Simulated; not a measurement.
Predict the output of the script below (unnamed code through its Python package).

Script `formation_in2au.py`:
```python
'''Is In2Au bound against its elements, after relaxing cells and atoms.'''

from collections import Counter

import dft as az
import numpy as np

PHASES = {
    'In2Au': (
        [(0.0, 3.251, 3.251), (3.251, 0.0, 3.251), (3.251, 3.251, 0.0)],
        [
            ('In', (0.25, 0.25, 0.25)),
            ('In', (0.75, 0.75, 0.75)),
            ('Au', (0.0, 0.0, 0.0)),
        ],
    ),
    'In': (
        [(-1.62547, 1.62547, 2.4737), (1.62547, -1.62547, 2.4737), (1.62547, 1.62547, -2.4737)],
        [
            ('In', (0.0, 0.0, 0.0)),
        ],
    ),
    'Au': (
        [(0.0, 2.035, 2.035), (2.035, 0.0, 2.035), (2.035, 2.035, 0.0)],
        [
            ('Au', (0.0, 0.0, 0.0)),
        ],
    ),
}


def build(vectors, sites):
    crystal = az.Crystal(lattice=az.Lattice.of(vectors))
    for symbol, position in sites:
        crystal = crystal.atom(symbol, position)
    return crystal


def solve(name, crystal):
    calc = (
        crystal.calculation()
        .basis(450)
        .functional(az.Functional.PBESOL)
        .kpoints(spacing=0.16)
        .occupations('cold', width=0.05)
        .stress()
    )
    calc = calc.relax(force_tolerance=0.02, max_steps=60, cell=True)
    return calc.run(threads=1, pin='off')


def counts(outcome):
    return Counter(site.symbol for site in outcome.lattice.sites)

def formation_energy(outcome, mu):
    n = counts(outcome)
    return (outcome.report['energy_sigma0_ev'] - sum(k * mu[element] for element, k in n.items())) / sum(n.values())


def volume_per_atom(outcome):
    return abs(np.linalg.det(outcome.lattice.cell_ang)) / len(outcome.lattice.sites)

phases = {name: build(*cell) for name, cell in PHASES.items()}

done = {}
for name, crystal in phases.items():
    done[name] = solve(name, crystal)
    print(f'{name}: {done[name].report["energy_sigma0_ev"]:.4f} eV, {len(done[name].lattice.sites)} atoms')

# chemical potentials of the elements at zero temperature
references = {'In': 'In', 'Au': 'Au'}
mu = {element: done[name].report['energy_sigma0_ev'] / len(done[name].lattice.sites) for element, name in references.items()}

target = done['In2Au']
heat = formation_energy(target, mu)
for element, value in mu.items():
    print(f'mu({element}) = {value:.4f} eV from {references[element]}, {volume_per_atom(done[references[element]]):.2f} A^3/atom')
print(f'formation energy of In2Au: {heat:.4f} eV/atom = {96.4853 * heat:.1f} kJ/mol of atoms')
```

`python formation_in2au.py` gives:
```text
In2Au: -24058.6692 eV, 3 atoms
In: -5525.4089 eV, 1 atoms
Au: -13007.0990 eV, 1 atoms
mu(In) = -5525.4089 eV from In, 25.49 A^3/atom
mu(Au) = -13007.0990 eV from Au, 16.99 A^3/atom
formation energy of In2Au: -0.2508 eV/atom = -24.2 kJ/mol of atoms
```

The formation energy is -0.251 eV an atom (-24.2 kJ per mole of atoms), so In2Au lies below the reference phases. Other compounds of these elements, not run here, can lie lower still.

Caveats:
- Absolute energies stand on the zero of these potentials, so only differences at equal settings mean something.
- Spin-orbit coupling, which matters for elements this heavy, is left out.
- The cells come from databases of deposited and of computed structures, and not all need be stable phases.
- The compound is the structure given, not necessarily its lowest; energies are at zero temperature, with no correction for gases. A semilocal functional's error on such energies is often 0.05 to 0.1 eV an atom, and 0.1 to 0.3 eV against gases such as O2 or F2.
- Hardware and time: 86 s on 1 thread of Arm Neoverse V2, with other jobs on the host, peak memory 0.57 GiB.
